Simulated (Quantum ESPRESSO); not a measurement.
The system is TaRu.

```
Ta Ru
1.0
     3.05300    0.00000    0.00000
     0.00000    3.05300    0.00000
     0.00000    0.00000    3.38900
Ta Ru
1 1
Direct
  0.50000 0.50000 0.50000
  0.00000 0.00000 0.00000
```

```yaml
Program: Quantum ESPRESSO 7.5
Task: relaxation of cell and atoms
Functional: PBEsol
Dispersion: rVV10
Potentials_or_basis: GBRV 1.5 PBEsol
Cutoff: 762 eV
Density_cutoff: 6095 eV
k_mesh: 9 × 9 × 8
Occupations: fermi-dirac, width 0.05 eV
Spin: no spin polarisation
```

At the start: pressure -10.1 GPa; volume 15.79 Å³/atom.

Q: Where does the relaxation end?

A: Over 6 steps the energy falls by 18.9 meV/atom and the volume is 15.22 Å³/atom (-3.7 %); space group P4/mmm (No. 123, to 0.05 Å).

Step by step:
```
step  energy change (eV)  largest force (eV/Å)  pressure (GPa)  volume (Å³)
   1              0.0000                0.0000          -10.06        31.59
   2             -0.0305                0.0000           -4.60        30.92
   3             -0.0377                0.0000            0.22        30.39
   4             -0.0378                0.0000            0.01        30.42
   5             -0.0378                0.0000           -0.10        30.43
   6             -0.0379                0.0000           -0.14        30.43
```

Final structure:
```
Ta Ru
1.0
     3.01146    0.00000    0.00000
     0.00000    3.01146    0.00000
     0.00000    0.00000    3.35589
Ta Ru
1 1
Direct
  0.50000 0.50000 0.50000
  0.00000 0.00000 0.00000
```

Caveat: rVV10's parameter b was fitted to another functional; pairwise dispersion overbinds metals, which lowers pressure and volume.

The Quantum ESPRESSO run behind this (2 atoms in its input) took 3.2 min (wall time) on 2 MPI ranks of Arm Neoverse V1. The host was shared with other jobs, which can slow a run.
